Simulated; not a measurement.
The system is AlIr.

```
CELL_PARAMETERS angstrom
2.99455 0.00000 0.00000
0.00000 2.99455 0.00000
0.00000 0.00000 2.99455
ATOMIC_POSITIONS crystal
Ir 0.50000 0.50000 0.50000
Al 0.00000 0.00000 0.00000
```

The cell comes from a database or a generator and needn't be the stable form of this composition.

Program: an electronic-structure code. Alike in all runs: task band structure; no spin polarisation; cell as given; k mesh 9 × 9 × 9; cutoff (eV) 247; smearing fermi-dirac 0.05 eV; basis error allowed 0.001 eV/atom.

Q: Order these runs on this cell by their pressure, lowest first.
A. level LDA; potentials or basis all-electron LAPW, scalar-relativistic
B. level PBE; potentials or basis all-electron LAPW, non-relativistic
C. level PBEsol; potentials or basis all-electron LAPW, scalar-relativistic
D. level PBE; potentials or basis all-electron LAPW, inner shells corrected to Dirac's equation

A: A (-6.4 GPa), C (-1.5 GPa), D (5.0 GPa), B (22.8 GPa).

Caveats: relativity is left out, which matters for the heavier elements (some runs).

Timing: 4 timed runs behind this (inputs of 2 atoms) took 13 to 18 s of wall time each, on one thread of Arm Neoverse V1 or Intel Xeon at 2.7 GHz. The hosts were shared, and the program was a development build.
